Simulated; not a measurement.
# Calculated ⁴¹K NMR of the central transition for K₂PtC₆N₆

Cell: a COD entry, its atoms then relaxed with PBE in this cell.

Space group P-31m (No. 162); a = 7.3928, c = 6.6613 Å, γ = 120.00°.

```
site  Wyckoff  site symmetry       x       y       z
   K       2d            3.2  0.3333  0.6667  0.5000
  Pt       1a           -3.m  0.0000  0.0000  0.0000
   C       6k            ..m  0.2230  0.2230  0.1740
   N       6k            ..m  0.3513  0.3513  0.2751
```

One atom of each set is listed.

Method: Kohn–Sham DFT, PBE, plane waves and PAW, scalar-relativistic, 420 eV cutoff, Γ-centred 5×5×5 k-points, Fermi–Dirac smearing 0.05 eV.

⁴¹K has I = 3/2 and Q = 73.40 mb (Pyykkö 2018); at 35.2 T its Larmor frequency is ν₀ = 38.4 MHz. Only the quadrupole interaction is simulated: positions count from each site's isotropic chemical shift, and J coupling is left out, as are shift anisotropy and dipolar coupling, which fast spinning averages.

Simulated pattern of one K site (fast magic-angle spinning, Gaussian broadening 0.1 kHz):

| offset (kHz) | height |
| --- | --- |
| -3.037 | 0 |
| -2.966 | 0 |
| -2.895 | 3 |
| -2.823 | 5 |
| -2.752 | 5 |
| -2.681 | 5 |
| -2.609 | 5 |
| -2.538 | 5 |
| -2.467 | 5 |
| -2.395 | 5 |
| -2.324 | 5 |
| -2.253 | 6 |
| -2.181 | 6 |
| -2.110 | 6 |
| -2.038 | 6 |
| -1.967 | 6 |
| -1.896 | 16 |
| -1.824 | 65 |
| -1.753 | 73 |
| -1.682 | 52 |
| -1.610 | 44 |
| -1.539 | 39 |
| -1.468 | 37 |
| -1.396 | 35 |
| -1.325 | 34 |
| -1.254 | 34 |
| -1.182 | 34 |
| -1.111 | 34 |
| -1.040 | 34 |
| -0.968 | 35 |
| -0.897 | 37 |
| -0.826 | 39 |
| -0.754 | 42 |
| -0.683 | 46 |
| -0.612 | 53 |
| -0.540 | 69 |
| -0.469 | 100 |
| -0.398 | 68 |
| -0.326 | 8 |
| -0.255 | 0 |

Problem. Which |C_Q| and η does the pattern imply?

Solution. The pattern spans 2.50 kHz before broadening and its centre of gravity is at -1.16 kHz, which fixes P_Q; the places of the horns and steps fix η. That gives P_Q = 1.34 MHz, |C_Q| = 1.34 MHz and η = 0.00. The sign of C_Q can't be read from the pattern.

An axis of threefold or higher order runs through K, so V_zz lies along it and η is zero.

The database entry as given showed forces above 3 eV/Å or a pressure above 30 GPa, though relaxing it moves no atom far.

Cost: the run behind this (15 atoms in its input) took 1.7 min of wall time on one thread of Arm Neoverse V1, with a peak memory of 0.68 GiB. The command was `dft run input.yaml --threads 1 --pin off --max-ram 3072MiB --backend cpu --events-out ev --progress --plain --runs-dir out`. The host was shared, so the time is rough. The program was a development build.
